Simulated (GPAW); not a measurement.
# Ge (Fmmm) in GPAW: settings compared, part 2 of 2

GPAW 26.7.0. The steps go on from the part before.

**3. Relaxation of cell and atoms, PBEsol+D3**

Input file run.py:

```python
from ase import Atoms
from ase.calculators.mixing import SumCalculator
from ase.filters import FrechetCellFilter
from ase.io import write
from ase.optimize import BFGS
from dftd3.ase import DFTD3
from gpaw import GPAW, PW, setup_paths

setup_paths.insert(0, '.')

atoms = Atoms(['Ge', 'Ge', 'Ge', 'Ge'],
              cell=[[0.0, 2.88574, 5.115665],
                    [2.630497, 0.0, 5.115665],
                    [2.630497, 2.88574, 0.0]],
              scaled_positions=[[0.72649, 0.27351, 0.72649],
                                [0.27351, 0.72649, 0.27351],
                                [0.218133, 0.218133, 0.781867],
                                [0.781867, 0.781867, 0.218133]],
              pbc=True)

calc = GPAW(mode=PW(600),
            xc='PBEsol',
            kpts={'size': (5, 5, 5), 'gamma': True},
            occupations={'name': 'fermi-dirac', 'width': 0.05},
            nbands=18,
            convergence={'density': 1e-05, 'forces': 0.0001},
            maxiter=150,
            txt='gpaw.txt')
atoms.calc = SumCalculator([calc, DFTD3(method='pbesol', damping='d3zero')])
opt = BFGS(FrechetCellFilter(atoms), trajectory='relax.traj', logfile='-')
done = opt.run(fmax=0.02, steps=60)
calc.write('gs.gpw')
write('result.traj', atoms)
print('Converged:', done)
print('Cell:', atoms.cell.cellpar().round(4))
print('Volume:', round(atoms.get_volume(), 4))
print(atoms.get_scaled_positions().round(5))
```

Potentials or basis: PAW data sets generated in the run's folder for this functional, pw.

On the command line:

```console
gpaw-setup -f PBEsol Ge
OMP_NUM_THREADS=1 python run.py
```

gpaw.txt:

```text
__  _  _
 | _ |_)|_||  |
 |__||  | ||/\| - 26.7.0

Input parameters:
  mode=PW(ecut=600.0),
  convergence={'density': 1e-05, 'forces': 0.0001},
  kpts=MonkhorstPack(size=(5, 5, 5), gamma=True),
  maxiter=150,
  nbands=18,
  occupations=Occupations(name='fermi-dirac', width=0.05),
  xc=XC(name='PBEsol')

Diagonalizing LCAO Hamiltonian
Converting LCAO to pw mode

        Ge

         Ge

       Ge

        Ge

Atoms  # Å, Bohr magnetons
|   | symbol |        x |        y |        z |    initial magnetic moments |
|---|--------|----------|----------|----------|-----------------------------|
[... 674 lines left out ...]
| 5 |  σ   |  0,-1, 1, -1, 0, 1,  0, 0, 1 |
| 6 |  i   | -1, 0, 0,  0,-1, 0,  0, 0,-1 |
| 7 |  C2  | -1, 0, 0, -1, 0, 1, -1, 1, 0 |
[... 624 lines left out ...]
Atoms  # Å, Bohr magnetons
|   | symbol |        x |        y |        z |    initial magnetic moments |
|---|--------|----------|----------|----------|-----------------------------|
| 0 |     Ge | 2.572744 | 4.104658 | 4.962567 | ( 0.0000,  0.0000,  0.0000) |
| 1 |     Ge | 2.572744 | 1.565682 | 4.962567 | ( 0.0000,  0.0000,  0.0000) |
| 2 |     Ge | 2.572744 | 2.835170 | 2.158582 | ( 0.0000,  0.0000,  0.0000) |
| 3 |     Ge | 2.572744 | 2.835170 | 7.766552 | ( 0.0000,  0.0000,  0.0000) |

Unit cell  # Å
| periodic |        x |         y |         z |  lengths |    angles |
|----------|----------|-----------|-----------|----------|-----------|
|      yes | 0.000000 |  2.835170 |  4.962567 | 5.715353 | 71.983385 |
|      yes | 2.572744 | -0.000000 |  4.962567 | 5.589819 | 68.447222 |
|      yes | 2.572744 |  2.835170 | -0.000000 | 3.828472 | 39.569393 |

Number of symmetries: 8
Symmetry operations  # r_c * U_cc + t_c -> r_c
|   | kind |            matrix            |
|---|------|------------------------------|
| 0 |  σ   |  1, 0, 0,  1, 0,-1,  1,-1, 0 |
| 1 |  E   |  1, 0, 0,  0, 1, 0,  0, 0, 1 |
| 2 |  C2  |  0, 1,-1,  1, 0,-1,  0, 0,-1 |
| 3 |  σ   |  0, 1,-1,  0, 1, 0, -1, 1, 0 |
| 4 |  C2  |  0,-1, 1,  0,-1, 0,  1,-1, 0 |
| 5 |  σ   |  0,-1, 1, -1, 0, 1,  0, 0, 1 |
| 6 |  i   | -1, 0, 0,  0,-1, 0,  0, 0,-1 |
| 7 |  C2  | -1, 0, 0, -1, 0, 1, -1, 1, 0 |
[... 821 lines left out ...]
Forces  # eV/Ang
|        x |        y |        z |
|----------|----------|----------|
|  0.00000 |  0.00753 |  0.00000 |  # Ge   0
|  0.00000 | -0.00753 | -0.00000 |  # Ge   1
|  0.00000 |  0.00000 |  0.00078 |  # Ge   2
| -0.00000 |  0.00000 | -0.00078 |  # Ge   3

# Writing to gs.gpw (mode='')
```

stdout:

```text
<dir> UserWarning: The angles between your unit-cell vectors are 72.1, 68.7 and 39.2 degrees.  Results may be wrong!  Please Niggli-reduce your unit-cell so that the angles are closer to 90 degrees:

  from ase.build import niggli_reduce
  niggli_reduce(atoms)

  warnings.warn(
<dir> UserWarning: Initial realspace grid (35,35,24) inconsistent with symmetries.
[... 32 lines left out ...]
BFGS:    1      -19.511511        0.557816
BFGS:    2      -19.578163        0.146581
BFGS:    3      -19.579482        0.057620
BFGS:    4      -19.579603        0.053408
BFGS:    5      -19.580879        0.054770
BFGS:    6      -19.581086        0.040257
BFGS:    7      -19.581080        0.026538
BFGS:    8      -19.581051        0.021797
BFGS:    9      -19.581004        0.015089
Converged: True
Cell: [ 5.7141  5.5857  3.836  71.9689 68.3613 39.6698]
Volume: 72.5823
[[0.72351 0.27649 0.72351]
 [0.27649 0.72351 0.27649]
 [0.2177  0.2177  0.7823 ]
 [0.7823  0.7823  0.2177 ]]
```

It took 6.2 min on 1 thread of Arm Neoverse V1, shared host; peak memory 0.28 GiB.

Results:

- Free energy: -19.5909 eV
- Relaxed volume: 18.15 Å³/atom
- Relaxed cell: a = 5.714 Å, b = 5.586 Å, c = 3.836 Å, α = 71.97°, β = 68.36°, γ = 39.67°
- Space group after relaxing (to 0.05 Å): Fmmm (No. 69)
- Energy gained by relaxing: 20.9 meV/atom
- Ionic steps: 10
- Pressure after relaxing: 0.0 GPa
- Largest force after relaxing: 0.004 eV/Å
- Band gap on the k mesh: none (metal or under the smearing width)
- Dispersion energy per atom: -0.148 eV

Forces in eV/Å, atoms in the order of the input:
```
Ge   0.000  0.004  0.000
Ge   0.000 -0.004  0.000
Ge   0.000  0.000 -0.003
Ge   0.000  0.000  0.003
```

The path:
| step | energy change (eV) | largest force (eV/Å) | pressure (GPa) | volume (Å³) |
| --- | --- | --- | --- | --- |
| 1 | 0.0000 | 0.0847 | -4.77 | 77.67 |
| 2 | -0.0142 | 0.0785 | -4.39 | 77.19 |
| 3 | -0.0808 | 0.0346 | 0.65 | 72.12 |
| 4 | -0.0821 | 0.0210 | -0.07 | 72.72 |
| 5 | -0.0823 | 0.0204 | -0.04 | 72.69 |
| 6 | -0.0835 | 0.0050 | 0.27 | 72.36 |
| 7 | -0.0837 | 0.0011 | 0.20 | 72.40 |
| 8 | -0.0837 | 0.0046 | 0.04 | 72.52 |
| 9 | -0.0837 | 0.0046 | 0.00 | 72.55 |
| 10 | -0.0837 | 0.0043 | -0.04 | 72.58 |

Final structure:
```yaml
crystal:
  lattice:
    - [0.00000, 2.84304, 4.95659]
    - [2.57534, 0.00000, 4.95659]
    - [2.57534, 2.84304, 0.00000]
  atoms:
    - { symbol: Ge, position: [0.72351, 0.27649, 0.72351] }
    - { symbol: Ge, position: [0.27649, 0.72351, 0.27649] }
    - { symbol: Ge, position: [0.21770, 0.21770, 0.78230] }
    - { symbol: Ge, position: [0.78230, 0.78230, 0.21770] }
```

Levels at points of the mesh, in eV from the Fermi level:
| k point | band 6 | band 7 | band 8 | band 9 | band 10 | band 11 |
| --- | --- | --- | --- | --- | --- | --- |
| (0.00, 0.00, 0.00) | -2.44 | -2.02 | -1.89 | -1.67 | 2.80 | 3.62 |

Caveat: the real-space grid changes only in steps as the cell moves; pairwise dispersion overbinds metals, which lowers pressure and volume; the program warned that so skewed a cell can give wrong results.
